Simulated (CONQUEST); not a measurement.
# Ge (Fd-3m) in CONQUEST: notebook

The runs below take Ge through single point, with PBE.

Program: CONQUEST 1.3. These are calculated values, not measurements. Logs are shortened: lines on timing, memory, paths and dates and some standing lists are left out, and cuts for length are marked.

### Step 1. The undisturbed crystal

It takes space group Fd-3m (No. 227, cubic). The conventional cell has a = 5.658 Å, b = 5.658 Å, c = 5.658 Å, α = 90.00°, β = 90.00°, γ = 90.00°. Ge (site symmetry -43m) has 4 Ge at 2.45 Å as nearest neighbours.

### Step 2. Single point, PBE (atoms moved at random, drawn with an rms of 0.05 Å)

Conquest_input

```
IO.Title Ge
IO.Coordinates coords.dat
IO.FractionalAtomicCoords T
IO.Iprint 2
IO.Iprint_init 1
General.NumberOfSpecies 1
General.PseudopotentialType hamann
AtomMove.TypeOfRun static
AtomMove.FullStress T
Grid.GridCutoff 120
DM.SolutionMethod diagon
Diag.MPMesh T
Diag.GammaCentred T
Diag.MPMeshX 7
Diag.MPMeshY 7
Diag.MPMeshZ 5
Diag.kT 0.00183747
minE.SCTolerance 1e-6
SC.MaxIters 100
IO.AtomChargeOutput T
%block ChemicalSpeciesLabel
1 72.610 Ge
%endblock
```

coords.dat

```
    7.5601949717     0.0000000000     0.0000000000
    0.0000000000     7.5601949717     0.0000000000
    0.0000000000     0.0000000000    10.6917302624
4
  0.0004500000   0.5138550000   0.2471110000 1 T T T
  0.5004500000   0.0138550000   0.7471110000 1 T T T
  0.0015700000   0.0020250000   0.4914200000 1 T T T
  0.5015700000   0.5020250000   0.9914200000 1 T T T
```

Potentials or basis: PseudoDojo NC PBE, DZ, grid cutoff 120 Ha.

Command:

```sh
$ Conquest
```

What it wrote:

```text
Simulation cell dimensions:     7.5602 a0 x     7.5602 a0 x    10.6917 a0

      Atomic coordinates (a0)
         Atom         X         Y         Z  Species
            1    0.0034    3.8848    2.6420        1
            2    3.7835    0.1047    7.9879        1
            3    0.0119    0.0153    5.2541        1
            4    3.7920    3.7954   10.6000        1

         Monkhorst-Pack mesh:   7 x   7 x   5 gamma-centred
        This calculation includes non-local pseudopotentials,
         with a maximum core radius of      7.09479220

    Job title: Ge
    Job to be run: static calculation

[... 5 lines left out ...]
      Using Fermi-Dirac smearing

    Integration grid size:     40 x   40 x   60

    Integration grid spacing:  0.189 a0 x 0.189 a0 x 0.178 a0

    Number of species:  1
    --------------------------------------------------------
    |   #  mass (au)  Charge (e)  SF Rad (a0)  NSF  Label  |
    --------------------------------------------------------
    |   1     72.610      14.000        7.371   13  Ge     |
    --------------------------------------------------------
          SCF tolerance:                 0.00000100
          SCF iterations:               100

    The functional used will be GGA PBE96

           radial cut-off to be used is taken to be max PAO cut-off radius for this species:    7.094792

           greatest ang. mom. for making density from PAOs:  2
    Minimum blocs/proc is     1500. Maximum blocs/proc is     1500
    set_atom_dens: In set_atomic_density, electrons :      56.000000000000
 matrix_size & matrix_size_padH =           52          52

    Screened ion int: energy:    -280.351217449710 Ha

    new_SC_potl: Starting.  Tolerance:  0.10000E-05

    PulayMixSC: Starting Pulay mixing, A_up =  0.500 A_dn =  0.500
    PulayMixSC: Spin non-polarised calculation.
          Harris-Foulkes Energy            :      -357.184513345210462 Ha
          GroundState Energy (E-(1/2)TS)   :      -357.184535861784695 Ha
          Free Energy (E-TS)               :      -357.184558378358872 Ha
          DFT Total Energy                 :      -357.183173873315639 Ha
          Total number of electrons        :        55.999999999999311
    PulayMixSC: Pulay iteration     1 residual:              0.89272E-03
          Harris-Foulkes Energy            :      -357.183546067346924 Ha
          GroundState Energy (E-(1/2)TS)   :      -357.183569553794939 Ha
          Free Energy (E-TS)               :      -357.183593040242897 Ha
          DFT Total Energy                 :      -357.183227628494649 Ha
          Total number of electrons        :        56.000011542684661
    PulayMixSC: Pulay iteration     2 residual:              0.44141E-03
          Harris-Foulkes Energy            :      -357.183242036695901 Ha
          GroundState Energy (E-(1/2)TS)   :      -357.183266250420047 Ha
          Free Energy (E-TS)               :      -357.183290464144136 Ha
          DFT Total Energy                 :      -357.183241831753548 Ha
          Total number of electrons        :        56.000025959483757
    PulayMixSC: Pulay iteration     3 residual:              0.96693E-05
          Harris-Foulkes Energy            :      -357.183242129633413 Ha
          GroundState Energy (E-(1/2)TS)   :      -357.183266237290695 Ha
          Free Energy (E-TS)               :      -357.183290344947977 Ha
          DFT Total Energy                 :      -357.183242120766295 Ha
          Total number of electrons        :        56.000023989108861
    PulayMixSC: Pulay iteration     4 residual:              0.22948E-05
          Harris-Foulkes Energy            :      -357.183242311279855 Ha
          GroundState Energy (E-(1/2)TS)   :      -357.183266409307521 Ha
          Free Energy (E-TS)               :      -357.183290507335187 Ha
          DFT Total Energy                 :      -357.183242310016453 Ha
          Total number of electrons        :        56.000023328179566
    PulayMixSC: Pulay iteration     5 residual:              0.38782E-06
    PulayMixSC: Reached SCF tolerance of  0.38782E-06 after      5 iterations
      | Number of electrons      =        56.000023
      |* band energy as 2Tr[K.H] =       -48.086171875922922 Ha
      |  screened ion-ion energy =      -280.351217449709793 Ha
      |  Ha correction           =         0.291706199365385 Ha
      |  XC correction           =       -29.037560128857439 Ha
      | GS Energy as E-(1/2)TS   =      -357.183266409307521 Ha
      | Free Energy as E-TS      =      -357.183290507335187 Ha
      |* Harris-Foulkes energy   =      -357.183242311279855 Ha
      |* DFT total energy        =      -357.183242310016453 Ha
      |  estimated accuracy      =        -0.000000001263402 Ha

    force: Forces on atoms (Ha/a0)
    force:  Atom   X              Y              Z
    force:     1   0.0009064650  -0.0115219442  -0.0076860654
    force:     2   0.0009064650  -0.0115219442  -0.0076860654
    force:     3  -0.0007514921   0.0114238168   0.0076352005
    force:     4  -0.0007514921   0.0114238168   0.0076352005

    force: Maximum force :        0.01152194(Ha/a0) on atom         1 in y direction
    force: Force Residual:        0.01382058 Ha/a0
    force: Total stress:         -3.38782773    -0.00341657    -0.13055629 GPa
                            -0.00341657    -5.56016104    -1.58514294
                            -0.13055629    -1.58514294    -4.25612755
    force: Average pressure:      4.40137211 GPa

    force: Finished force
    get_E_and_F: Change in energy during last step of electronic optimisation: -0.18165E-06

    BIBLIOGRAPHY: Please consider citing the following references in the conquest.bib file

    CONQUEST:         Bowler2002pt, Miyazaki2004, Nakata2020
    Basis:            Bowler2019
    DM:               Bowler:2006xr
    Pseudopotentials: Hamann2013, Bowler2019
    XC functional:    Perdew1996
```

Run time: 20 s. Hardware: 1 thread of Intel Xeon 6975P-C (Granite Rapids), shared host; peak memory 0.55 GiB.

What came out:

| Item | Value |
| --- | --- |
| Free energy | -9719.4525 eV |
| Pressure | 4.4 GPa |
| Largest force | 0.714 eV/Å |
| Band gap on the k mesh | none (metal or under the smearing width) |

Forces in eV/Å, atoms in the order of the input:
```
Ge   0.047 -0.592 -0.395
Ge   0.047 -0.592 -0.395
Ge  -0.039  0.587  0.393
Ge  -0.039  0.587  0.393
```

Caveat: the atomic basis is small; the basis of atomic orbitals isn't converged, which shifts pressures, moduli and gaps.

### Step 3. Single point, PBE (atoms moved at random, drawn with an rms of 0.05 Å)

Conquest_input is that of step 2.

coords.dat is that of step 2.

Potentials or basis: PseudoDojo NC PBE, SZP, grid cutoff 120 Ha.

Command:

```sh
$ Conquest
```

Wall time 27 s (1 thread of Intel Xeon 6975P-C (Granite Rapids), shared host); peak memory 0.59 GiB.

Results (log left out):

```
Free energy            : -9719.2876 eV
Pressure               : 8.2 GPa
Largest force          : 0.883 eV/Å
Band gap on the k mesh : none (metal or under the smearing width)
```

Forces in eV/Å, atoms in the order of the input:
```
Ge   0.057 -0.730 -0.493
Ge   0.057 -0.730 -0.493
Ge  -0.049  0.729  0.490
Ge  -0.049  0.729  0.490
```

Levels at points of the mesh, in eV from the Fermi level:
| k point | band 26 | band 27 | band 28 | band 29 | band 30 | band 31 |
| --- | --- | --- | --- | --- | --- | --- |
| (0.00, 0.00, 0.00) | -0.50 | -0.03 | 0.00 | 0.14 | 0.59 | 0.79 |

Caveat: the atomic basis is small; the box holds several primitive cells, so bands are folded and the points are those of the box's own zone; the basis of atomic orbitals isn't converged, which shifts pressures, moduli and gaps.

### Step 4. Single point, PBE (atoms moved at random, drawn with an rms of 0.05 Å)

Conquest_input is that of step 3.

coords.dat is that of step 3.

Potentials or basis: PseudoDojo NC PBE, SZ, grid cutoff 120 Ha.

Command:

```sh
$ Conquest
```

Run time: 12 s. Hardware: 1 thread of Intel Xeon 6975P-C (Granite Rapids), shared host; peak memory 0.38 GiB.

It converged, with:

```yaml
Free_energy: -9718.0084 eV
Pressure: 9.0 GPa
Largest_force: 0.978 eV/Å
Band_gap_on_the_k_mesh: none (metal or under the smearing width)
```

Forces on the atoms (eV/Å):
```
Ge   0.064 -0.807 -0.548
Ge   0.064 -0.807 -0.548
Ge  -0.057  0.807  0.545
Ge  -0.057  0.807  0.545
```

Levels at points of the mesh, in eV from the Fermi level:
```tsv
k point	band 24	band 25	band 26	band 27	band 28	band 29	band 30	band 31	band 32	band 33
(0.00, 0.00, 0.00)	-3.40	-3.32	-0.60	-0.08	-0.04	0.00	2.36	2.51	2.55	2.74
```

Caveat: the atomic basis is small; the box holds several primitive cells, so bands are folded and the points are those of the box's own zone; the basis of atomic orbitals isn't converged, which shifts pressures, moduli and gaps.

### Step 5. The reference run

An earlier run on the cell as given: functional PBE; potentials or basis PseudoDojo NC PBE, DZP, grid cutoff 120 Ha; k mesh 7 × 7 × 5; occupations fermi-dirac, width 0.05 eV; no spin polarisation.

* Pressure: 4.2 GPa
* Band gap on the k mesh: none (metal or under the smearing width)

### Step 6. Overview

```csv
potentials or basis,cell,gap on the mesh (eV),pressure (GPa),largest force (eV/Å)
"PseudoDojo NC PBE, DZ, grid cutoff 120 Ha","atoms moved at random, drawn with an rms of 0.05 Å",none,4.4,0.71
"PseudoDojo NC PBE, SZP, grid cutoff 120 Ha","atoms moved at random, drawn with an rms of 0.05 Å",none,8.2,0.88
"PseudoDojo NC PBE, SZ, grid cutoff 120 Ha","atoms moved at random, drawn with an rms of 0.05 Å",none,9.0,0.98
"PseudoDojo NC PBE, DZP, grid cutoff 120 Ha",as given,none,4.2,-
```

Alike in all rows: task single point; level PBE; no spin polarisation; k mesh 7 × 7 × 5; smearing fermi-dirac 0.05 eV.

Caveats: the basis of atomic orbitals isn't converged, which shifts pressures, moduli and gaps; the atomic basis is small (some runs); the box holds several primitive cells, so bands are folded and the points are those of the box's own zone (some runs); the run breaks the cell's symmetry a little (some runs).

Absolute energies hang on the potentials; compare differences alone.
